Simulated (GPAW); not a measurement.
Wanted: an ASE script for a GPAW 26.7.0 run.

* Task: relaxation of cell and atoms
* Functional: RPBE
* Dispersion: D3(BJ)
* Potentials or basis: the program's PAW data sets (release 1.2.1) made for this functional
* Cutoff: 600 eV
* Basis: pw
* k mesh: 9 × 9 × 9
* Occupations: fermi-dirac, width 0.05 eV
* Spin: no spin polarisation
* Maxiter: 150
* Optimizer: BFGS
* Fmax: 0.01 eV/Å
* Max steps: 60
* Convergence: density=1e-05 forces=0.0001

The structure of ZnS lies in ZnS.xyz:

```xyz
2
Lattice="0.0000000000 2.7020000000 2.7020000000 2.7020000000 0.0000000000 2.7020000000 2.7020000000 2.7020000000 0.0000000000" Properties=species:S:1:pos:R:3 pbc="T T T"
Zn     4.0530000000      4.0530000000      4.0530000000
S      0.0000000000      0.0000000000      0.0000000000
```

One way to write it, as run:

run.py

```python
from ase.calculators.mixing import SumCalculator
from ase.filters import FrechetCellFilter
from ase.io import read, write
from ase.optimize import BFGS
from dftd3.ase import DFTD3
from gpaw import GPAW, PW

atoms = read('ZnS.xyz')

calc = GPAW(mode=PW(600),
            xc='RPBE',
            kpts={'size': (9, 9, 9), 'gamma': True},
            occupations={'name': 'fermi-dirac', 'width': 0.05},
            nbands=18,
            convergence={'density': 1e-05, 'forces': 0.0001},
            maxiter=150,
            txt='gpaw.txt')
atoms.calc = SumCalculator([calc, DFTD3(method='rpbe', damping='d3bj')])
opt = BFGS(FrechetCellFilter(atoms), trajectory='relax.traj', logfile='-')
done = opt.run(fmax=0.01, steps=60)
calc.write('gs.gpw')
write('result.traj', atoms)
print('Converged:', done)
print('Cell:', atoms.cell.cellpar().round(4))
print('Volume:', round(atoms.get_volume(), 4))
print(atoms.get_scaled_positions().round(5))
```

Potentials or basis: the program's PAW data sets (release 1.2.1) made for this functional, pw.

Command:

```sh
$ OMP_NUM_THREADS=1 python run.py
```

It gave:

The relaxed volume is 18.23 Å³/atom, the relaxed cell is a = 3.722 Å, b = 3.722 Å, c = 3.722 Å, α = 60.00°, β = 60.00°, γ = 60.00° and the space group after relaxing (to 0.05 Å) is F-43m (No. 216). The energy gained by relaxing is 28.1 meV/atom. The ionic steps are 4, the pressure after relaxing is 0.0 GPa and the band gap on the k mesh is 2.62 eV, direct. The dispersion energy per atom is -1.215 eV.

Caveat: the real-space grid changes only in steps as the cell moves.

It took 61 s on 1 thread of Arm Neoverse V2, with other jobs on the host, peak memory 0.23 GiB.
